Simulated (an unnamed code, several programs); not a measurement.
A 7-atom cell of Sr₂ZrO₄ (I4/mmm) from a materials database, relaxed with r2SCAN in the unnamed code (plane waves, PAW): it is tetragonal, I4/mmm (No. 139); conventional cell a = 4.121 Å, c = 12.752 Å, 15.47 Å³ an atom. Sr has 9 O at 2.39–2.92 Å; Zr has 6 O at 2.06–2.11 Å; O has 1 Zr at 2.11 Å and 5 Sr at 2.39–2.92 Å; O has 2 Zr at 2.06 Å and 4 Sr at 2.79 Å. The cell was then scaled with its shape and fractional coordinates held, which makes it stiffer than a relaxed compression. Calculated for a static, non-magnetic cell.

```tsv
V (Å³/atom)	E (meV/atom)
14.537	26.60
15.465	0.00
15.929	5.65
16.393	21.51
```

(1) Pass a cubic E = c₀ + c₁u + c₂u² + c₃u³, with u = V − 15.581 Å³, through these points.

(2) Where is the minimum, and what bulk modulus follows?

(3) Predict the energy and the pressure at the withheld volume, 15.001 Å³.

Results:

(1) c₀ = 0.36, c₁ = +6.227, c₂ = 26.877, c₃ = -3.0323 (meV and Å³).

(2) dE/du = 0 at u = -0.114, so V₀ = 15.47 Å³. B = V₀ d²E/dV² = 15.47 × (2c₂ + 6c₃u) = 15.47 × 55.822 = 863 meV/Å³, and 1 meV/Å³ is 0.16022 GPa: 138 GPa. A third-order Birch-Murnaghan fit to all five points gives 15.47 Å³ and 137 GPa.

(3) With u = -0.580: E ≈ 6.38 meV and P = −dE/dV ≈ +4.49 GPa. The run gives 6.29 meV and, from its stress, +4.46 GPa.

Timing: 5 of the runs behind this (r2SCAN single point; inputs of 7 atoms) needed 12 to 13 s of wall time each (median 13 s), on 2 threads of Arm Neoverse V2. Launch command: `dft run input.yaml --threads 2 --pin off --max-ram 3686MiB --backend cpu --events-out ev --progress --plain --runs-dir out`. The hosts were shared, so the times are rough. The unnamed code was a development build.
